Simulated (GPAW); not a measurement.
TiSi:

```
CELL_PARAMETERS angstrom
3.79895 0.00000 0.00000
0.00000 1.80670 2.13948
0.00000 -1.80670 2.13948
ATOMIC_POSITIONS crystal
Ti 0.00000 0.04484 0.04484
Si 0.50000 0.55666 0.55666
```

The cell comes from a database or a generator and needn't be the stable form of this composition.

Base run:

| Property | Result |
| --- | --- |
| Program | GPAW 26.7.0 |
| Functional | RPBE |
| Potentials or basis | the program's PAW data sets (release 1.2.1) made for this functional |
| Cutoff | 600 eV |
| Basis | pw |
| k mesh | 7 × 10 × 10 |
| Occupations | fermi-dirac, width 0.05 eV |
| Spin | no spin polarisation |

Its results: pressure 2.8 GPa; largest force 0.050 eV/Å.

Task: The run is repeated on the same cell with these changes: functional from RPBE to LDA. What comes out?

Result: Pressure -7.8 GPa; largest force 0.034 eV/Å.

LDA binds more tightly than RPBE, so the same cell stands under less pressure.

Wall-clock times with 2 atoms in the input: LDA band structure, 51 s; RPBE band structure, 53 s. They ran on one thread of Arm Neoverse V1. This isn't a like-for-like benchmark. The hosts were shared, so the times are rough.
